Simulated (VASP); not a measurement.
**BaO in VASP: convergence with empty bands**

The system is BaO.

```
Ba O
1.0
     0.00000    2.75000    2.75000
     2.75000    0.00000    2.75000
     2.75000    2.75000    0.00000
Ba O
1 1
Direct
  0.99527 0.00220 0.00446
  0.49709 0.50564 0.49865
```

The cell isn't the ideal one: atoms moved at random, drawn with an rms of 0.02 Å.

```yaml
Program: VASP 6.6.1
Task: single point
Functional: r2SCAN
Potentials_or_basis: VASP PAW PBE potentials, release 64 (Ba_sv, O)
Cutoff: 520 eV
k_mesh: 6 × 6 × 6
Occupations: gaussian, width 0.02 eV
Spin: no spin polarisation
```

These are the settings of the first run; the series varies empty bands, with any setting tied to it.

Hardware: 1 thread of Intel(R) Xeon(R) Platinum 8488C (Sapphire Rapids) (shared host).

| empty bands | energy less the tightest run, at zero smearing (meV/atom) | SCF cycles | CPU time (s) | peak memory (GiB) |
| --- | --- | --- | --- | --- |
| 1 | 0.00 | 19 | 160 | 0.21 |
| 2 | 0.00 | 21 | 180 | 0.21 |
| 3 | 0.00 | 19 | 200 | 0.21 |
| 4 | 0.00 | 19 | 200 | 0.21 |
| 6 | 0.00 | 19 | 220 | 0.22 |
| 10 | 0.00 | 19 | 320 | 0.22 |
| 16 | 0.00 | 19 | 380 | 0.24 |

Against the tightest run, the energy stays within 1 meV/atom from 1 on. The tightest run that finished is the yardstick and may itself not be fully converged.
